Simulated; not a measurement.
Cd3Ga: computed properties

The calculation used DFT r2SCAN, scalar-relativistic, plane waves, PAW.

Cutoff 500 eV; k points 14×14×14 on the computed 4-atom cell (Γ-centred); Gaussian smearing, width 0.10 eV; no spin polarisation.

The structure is relaxed at this level of theory with its symmetry kept. Whether it is the stable form of this composition wasn't checked.

```
CELL_PARAMETERS angstrom
-2.18011 2.18011 4.40529
2.18011 -2.18011 4.40529
2.18011 2.18011 -4.40529
ATOMIC_POSITIONS crystal
Cd 0.75000 0.25000 0.50000
Cd 0.25000 0.75000 0.50000
Cd 0.50000 0.50000 0.00000
Ga 0.00000 0.00000 0.00000
```

(1) Formation energy from the elements' standard states (uncorrected)?

(2) Density of states at the Fermi level?

(3) Bulk modulus?

(4) Its pressure derivative?

(5) Bader charges (e)?

## Answers

(1) +0.077 eV/atom.

(2) 1.26 states/eV per cell.

(3) 54 GPa.

(4) 5.2.

(5) Cd (2 in the cell) 0.05, Cd (1 in the cell) 0.05, Ga (1 in the cell) -0.16.

Cost: 6 runs of about 11 core-minutes in all, on Intel Xeon 6975P-C (Granite Rapids) (shared hosts).